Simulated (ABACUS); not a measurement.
Te2W:

```
CELL_PARAMETERS angstrom
3.56155 0.00000 0.00000
-1.78077 3.08439 0.00000
0.00000 0.00000 14.84723
ATOMIC_POSITIONS crystal
W 0.66667 0.33333 0.75000
W 0.33333 0.66667 0.25000
Te 0.33333 0.66667 0.62918
Te 0.66667 0.33333 0.37082
Te 0.66667 0.33333 0.12918
Te 0.33333 0.66667 0.87082
```

Measurements of this composition are mostly on another form, of space group No. 31.

* Program: ABACUS 3.10.1
* Task: single point
* Functional: PBE
* Potentials or basis: PseudoDojo NC SR 0.4.1 PBE standard
* Cutoff: 1129 eV
* Density cutoff: 4517 eV
* Basis: plane waves
* k mesh: 9 × 9 × 2
* Occupations: fermi-dirac, width 0.05 eV
* Spin: no spin polarisation

On this cell: pressure 1.6 GPa; largest force 0.333 eV/Å; band gap on the k mesh 0.95 eV, direct.

The same run follows on a disturbed copy (atoms moved at random, drawn with an rms of 0.05 Å):

```
W Te
1.0
     3.56155    0.00000    0.00000
    -1.78077    3.08439    0.00000
     0.00000    0.00000   14.84723
W Te
2 4
Direct
  0.66652 0.33877 0.75072
  0.32907 0.67974 0.25131
  0.34023 0.66704 0.62515
  0.64501 0.32489 0.36975
  0.66722 0.35959 0.13259
  0.34514 0.67505 0.87438
```

Q: What does the disturbed cell give?

A: The energy moves by +14.1 meV/atom; pressure 1.1 GPa; largest force 1.084 eV/Å; band gap on the k mesh 0.76 eV, direct.

Forces on the atoms (eV/Å):
```
W    0.471 -0.041 -0.284
W   -0.229 -0.252 -0.083
Te  -0.227  0.093  0.575
Te   0.173  0.537  0.925
Te   0.064 -0.288 -0.844
Te  -0.252 -0.049 -0.288
```

Stress tensor (GPa, compression positive):
```
 0.70 -0.36  0.14
-0.36  0.92  1.14
 0.14  1.14  1.75
```

Caveats: spin-orbit coupling is left out, which moves the levels of the heavy elements; an odd mesh through Γ misses points on the zone boundary, where band edges often lie; this functional lacks dispersion, which binds the layers, so the pressure and a relaxed spacing across them are unreliable (some runs).

Of two timed runs behind this (PBE single point; inputs of 6 atoms), the shorter needed 44 s of wall time and the longer 3.4 min, on 4 MPI ranks of AMD EPYC 9R45 (Zen 5). Launch command: `OMP_NUM_THREADS=1 mpirun -np 4 abacus > log`. The hosts were shared with other jobs.
